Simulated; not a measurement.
## LaGe2Pt2 — ⁷³Ge nuclear quadrupole resonance

Cell: a computed structure from the Materials Project (it need not be an observed phase), atoms as given.

```cif
data_LaGe2Pt2
_symmetry_space_group_name_H-M 'P2_1/c'
_symmetry_Int_Tables_number 14
_cell_length_a 9.8500
_cell_length_b 4.4584
_cell_length_c 8.8856
_cell_angle_alpha 90.000
_cell_angle_beta 90.931
_cell_angle_gamma 90.000
loop_
_atom_site_label
_atom_site_type_symbol
_atom_site_symmetry_multiplicity
_atom_site_Wyckoff_symbol
_atom_site_fract_x
_atom_site_fract_y
_atom_site_fract_z
La La 4 e 0.7566 0.7454 0.8717
Ge5 Ge 4 e 0.0005 0.7581 0.1254
Ge6 Ge 4 e 0.6208 0.1967 0.6099
Pt13 Pt 4 e 0.4999 0.6817 0.6408
Pt14 Pt 4 e 0.8769 0.2572 0.1227
```

One atom of each set is listed.

All values are calculated (DFT, PBE, plane waves and PAW, scalar-relativistic, 420 eV cutoff, Γ-centred 4×8×4 k-points, Fermi–Dirac smearing 0.05 eV), not measured.

⁷³Ge: I = 9/2, Q = -196.0 mb (year-2017 value). Static lattice, zero field.

(1) Predict the zero-field ⁷³Ge lines of each site.

Results:

(1) For I = 9/2 and η = 0 the lines are |C_Q|/24 times 1, 2, 3 and 4; η shifts the lowest up most. At large η the states mix, and weaker lines appear at sums of the main ones; lines under 5 % of the strongest are left out.

```json
{"site": "Ge5", "atoms": "4", "V_zz (10²¹ V/m²)": "-7.29", "C_Q (MHz)": "34.5", "η": "0.20", "line frequencies (MHz)": "1.88, 2.76, 4.28, 5.74"}
{"site": "Ge6", "atoms": "4", "V_zz (10²¹ V/m²)": "3.38", "C_Q (MHz)": "-16.0", "η": "0.76", "line frequencies (MHz)": "1.40, 1.78, 2.01, 2.54, 3.18"}
```

The run finds no gap above 0.1 eV (a metal, or nearly one), so the gradients can move by 10 % or more with the k-mesh. Without spin–orbit coupling the gradients at and beside Pt can be off by some per cent, at some sites by more.

Time and hardware: a run of the calculation behind this (20 atoms in its input) needed 57 s on 4 threads of Intel Xeon 6975P-C (Granite Rapids), with a peak memory of 3.1 GiB. Launch command: `dft run input.yaml --threads 4 --pin off --max-ram 10240MiB --backend cpu --events-out ev --progress --plain --runs-dir out`. The host was shared with other jobs. The program was a development build.
